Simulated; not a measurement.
The system is CsH.

```
Cs H
1.0
     3.81841    0.00000    0.00000
     0.00000    3.81841    0.00000
     0.00000    0.00000    3.81841
Cs H
1 1
Direct
  0.00000 0.00000 0.00000
  0.50000 0.50000 0.50000
```

The cell comes from a database or a generator and needn't be the stable form of this composition.

Base run:

```yaml
Program: an electronic-structure code
Functional: PBEsol
Potentials_or_basis: all-electron LAPW, scalar-relativistic
Cutoff: 100 eV (chosen from the basis error)
Basis_error_allowed: 0.001 eV/atom
k_mesh: 7 × 7 × 7
Occupations: fermi-dirac, width 0.05 eV
Spin: no spin polarisation
```

Its results: pressure -0.9 GPa.

Question: The run is repeated on the same cell with these changes: functional from PBEsol to LDA. What comes out?

Answer: Pressure -1.9 GPa.

LDA binds more tightly than PBEsol, so the same cell stands under less pressure.

Wall time of the runs with 2 atoms in the input: PBEsol band structure, 5.3 s; LDA band structure, 5.8 s. They ran on one thread of Arm Neoverse V1. Each time covers all that its run computed. The hosts were shared with other jobs. The program was a development build.
